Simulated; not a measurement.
# BaO2 (I4/mmm): single point with PBE

Aim: the single point of BaO2 with PBE.

All numbers are computed with an electronic-structure code; they aren't measurements. Logs are shortened: lines on timing, memory, paths and dates and some standing lists are left out, and cuts for length are marked.

**1. Starting point**

The structure is tetragonal, space group I4/mmm (No. 139). Conventional cell: a = 3.802 Å, b = 3.802 Å, c = 6.779 Å, α = 90.00°, β = 90.00°, γ = 90.00°. Around Ba (site symmetry 4/mmm) lie 10 O at 2.65 to 2.79 Å. O (site symmetry 4mm) has 1 O at 1.48 Å as nearest neighbours.

**2. Single point, PBE**

Input file input.yaml:

```yaml
crystal:
  lattice:
    - [-1.9008, 1.9008, 3.3893]
    - [1.9008, -1.9008, 3.3893]
    - [1.9008, 1.9008, -3.3893]
  atoms:
    - { symbol: Ba, position: [0.0, 0.0, 0.0] }
    - { symbol: O, position: [0.6093, 0.6093, 0.0] }
    - { symbol: O, position: [0.3907, 0.3907, 0.0] }
hamiltonian:
  xc: pbe
  pseudopotentials: { kind: paw }
kpoints:
  mp_grid: { grid: [10, 10, 10] }
scf:
  occupations: { method: gaussian, width: 0.028 }
output:
  forces: true
  stress: true
  eigenvalues: true
```

Potentials or basis: built-in PAW.

Started as:

```
> dft run input.yaml --threads 2 --pin off --max-ram 5632MiB --backend cpu --events-out ev --progress --plain --runs-dir out
```

Standard output:

```text
Warning: RAYON_NUM_THREADS=2 ignored (pool sized by the plan → 2); use --threads N
Engine: dft, x86_64-unknown-linux-gnu
Pseudopotentials: kind: paw
Pseudopotential: Ba, paw, valence charge 10, recommended cutoff 420 eV (normal), Ba.paw
Pseudopotential: O, paw, valence charge 6, recommended cutoff 420 eV (normal), O.paw
Functional definition: PBE
  parameter kappa = 0.804
  parameter beta = 0.06672455060314922
  exchange = pbe_x(kappa = kappa, mu = beta*pi^2/3)
  correlation = pbe_c(beta = beta)
Crystal: 3 atoms, lattice volume = 48.983 Å³
Basis set: ecut = 420 eV, 959 PW (Γ), exchange–correlation on 60×60×60 points (8 copies of the dense FFT grid, shifted against one another)
Bands: 15, of which v1, the nominal top of the filled ones, is band 11 counted from 1 (10 counted from 0)
Symmetry: 16 space group operations
Space group: I4/mmm (ITA 139), of the structure as read, at distance tolerance 3.7e-5 Å
k-points: 102 of 1000
Non-local potential: Ba, projectors of the file, l = 0: 3, l = 1: 2, l = 2: 2, l = 3: 2
Non-local potential: O, projectors of the file, l = 0: 2, l = 1: 2, l = 2: 1
PAW form: soft (Blöchl's): semilocal exchange-correlation on the pseudo side does not see the compensation charge
PAW one-centre angular grid: Ba, 194 points (default); XC on 64 Gauss nodes
PAW one-centre angular grid: O, 110 points (default); XC on 64 Gauss nodes
Initial density: superposition of atomic densities (neutral atoms: chi_scale 0, normalization atom), corrected by the library's trained network
Initial wavefunctions: pseudopotential atomic-orbital guess
Functional: x = pbe(κ = 0.804, μ = 0.2195149727645171), c = pbe(β = 0.06672455060314922)
SCF iter   1: F=—  HF=-7085.103644 eV  |F-HF|=—  |Δ(HF+E_count)|=         —  Δρ=2.65e-3  dr2=1.88e-3  ethr=1.77e-3  ⟨swp⟩=8.1  Hψ=11364  notcnv=0
preconditioner: auto → none  [insulator: Δε(μ)=2.246 eV  Ē_g=13.994 eV  σ=0.028 eV  W_gap=1.00  n_scr=14 (ndim 8)  ℏωp=23.7 eV  f_vac=0.009  D(μ)=0.00/eV (n_scr^D=0)  ε∞_Penn≈3.9]
SCF iter   2: F=—  HF=-7085.104834 eV  |F-HF|=—  |Δ(HF+E_count)|=   1.19e-3  Δρ=1.43e-3  dr2=6.35e-4  ethr=8.53e-6  ⟨swp⟩=2.6  Hψ=3575  notcnv=0
SCF iter   3: F=—  HF=-7085.105451 eV  |F-HF|=—  |Δ(HF+E_count)|=   6.17e-4  Δρ=9.69e-4  dr2=3.86e-4  ethr=2.89e-6  ⟨swp⟩=2.0  Hψ=2931  notcnv=0
SCF iter   4: F=—  HF=-7085.105354 eV  |F-HF|=—  |Δ(HF+E_count)|=   9.64e-5  Δρ=2.59e-4  dr2=2.25e-5  ethr=1.75e-6  ⟨swp⟩=2.0  Hψ=1982  notcnv=0
SCF iter   5: F=—  HF=-7085.105335 eV  |F-HF|=—  |Δ(HF+E_count)|=   1.95e-5  Δρ=5.84e-5  dr2=1.80e-6  ethr=1.02e-7  ⟨swp⟩=2.2  Hψ=2499  notcnv=0
SCF iter   6: F=—  HF=-7085.105335 eV  |F-HF|=—  |Δ(HF+E_count)|=   2.47e-7  Δρ=1.93e-5  dr2=2.35e-7  ethr=8.17e-9  ⟨swp⟩=2.1  Hψ=2052  notcnv=0
SCF iter   7: F=-7085.105334 eV  HF=-7085.105335 eV  |F-HF|=1.97e-8  |Δ(HF+E_count)|=   3.75e-8  Δρ=6.55e-6  dr2=2.55e-8  ethr=4.55e-10  ⟨swp⟩=4.9  Hψ=6781  notcnv=0
SCF 1 converged in 7 iterations: F = -7085.105334 eV  dr2 = 2.55e-8
SCF converged after 7 iterations
Free energy (F): -7085.105334 eV
Harris-Foulkes:  -7085.105335 eV  (|F-HF|=1.97e-8)
Internal energy: -7085.105334 eV  (E = F + TS)
E sigma→0 (E₀):  -7085.105334 eV
Fermi energy:    9.924014 eV
--- Per-component energies (eV) ---
  E_band       = -26.027022
  E_kinetic    = 519.169379
  E_local      = -955.252052  (includes V_loc(G=0)·N_el)
  E_nonlocal   = 153.477053
  E_hartree    = 344.129775
  E_xc         = -317.234153
  E_vxc        = -325.987865  (∫ρ·V_xc dr)
  E_paw        = -5540.746955  (= ΣΔE_a)
  E_vpaw       = -105.702735  (= ΣTr[D̂ρ^β])
  E_aug_tail   = 0.004807  (compensation charges beyond the density's cutoff)
  E_ewald      = -1288.653188
  E_smearing   = -0.000000  (= −TS)
  E_closure    = -0.000000  (closes the sum)
  Σ components = -7085.105334   (vs F -7085.105334, Δ=0.00e0)
--- Forces (eV/Å), atoms counted from 1 ---
  atom   1  Ba     0.00000000     0.00000000     0.00000000
  atom   2  O     -0.00000000     0.00000000     0.07244536
  atom   3  O      0.00000000    -0.00000000    -0.07244536
  max |Σ_I F_I| component: 1.39e-17 eV/Å
--- Stress (GPa, compression-positive) ---
        2.520250       0.000000       0.000000
        0.000000       2.520250      -0.000000
        0.000000       0.000000       3.707364
  P = ⅓ Tr σ = 2.9160 GPa (29.160 kbar)
--- Band table (eV; the first three rows and the last of 102) ---
  k-point 0: bands = ["-17.3910", "-11.8571", "-5.5879", "-2.0935", "-2.0878", "-2.0878", "2.4968", "5.2683", "5.2683", "7.6314", "7.6314", "12.2212", "13.5611", "13.9341", "16.1703"]
  k-point 1: bands = ["-17.3485", "-11.9175", "-5.6196", "-2.1846", "-2.0905", "-2.0092", "2.5451", "4.8378", "5.2889", "7.5099", "7.8319", "12.6535", "13.9030", "14.0881", "15.8369"]
  k-point 2: bands = ["-17.2406", "-12.0414", "-5.7120", "-2.4276", "-2.0499", "-2.0288", "2.6795", "4.2927", "5.3629", "7.2109", "8.2731", "13.8221", "13.8393", "14.9365", "15.4829"]
  k-point 101: bands = ["-17.1936", "-11.9867", "-6.7497", "-2.3601", "-2.3601", "-1.3696", "3.4629", "5.2973", "5.2973", "8.7915", "8.7915", "11.0563", "13.1496", "14.8498", "16.8975"]
```

It took 8.6 s on 2 threads of Intel Xeon at 2.50GHz (Skylake/Cascade Lake), shared host; peak memory 0.39 GiB.

What came out:

```
Free energy            : -7085.1053 eV
Pressure               : 2.9 GPa
Largest force          : 0.072 eV/Å
Band gap on the k mesh : 2.26 eV, direct
```

Forces in eV/Å, atoms in the order of the input:
```
Ba   0.000  0.000  0.000
O    0.000  0.000  0.072
O    0.000  0.000 -0.072
```

Stress tensor (GPa, compression positive):
```
2.52 0.00 0.00
0.00 2.52 0.00
0.00 0.00 3.71
```

Levels at points of the mesh, in eV from the valence-band top:
```csv
k point,band 7,band 8,band 9,band 10,band 11,band 12,band 13,band 14,band 15
"(0.00, 0.00, 0.00)",-6.29,-3.52,-3.52,-1.16,-1.16,3.43,4.77,5.14,7.38
"(0.00, 0.00, -0.50)",-5.71,-3.19,-3.13,-2.26,-0.24,4.84,6.42,6.67,7.94
"(0.00, -0.50, 0.00)",-4.92,-4.72,-4.58,-0.49,-0.39,3.19,5.07,6.11,7.29
"(-0.50, -0.50, -0.50)",-5.33,-3.49,-3.49,0.00,0.00,2.26,4.36,6.06,8.11
```

Caveat: the pressure holds a Pulay correction of +0.5 GPa for the finite cutoff; spin-orbit coupling is left out, which moves the levels of the heavy elements. Expect the measured gap to be larger: semilocal functionals such as PBE lack the derivative discontinuity.
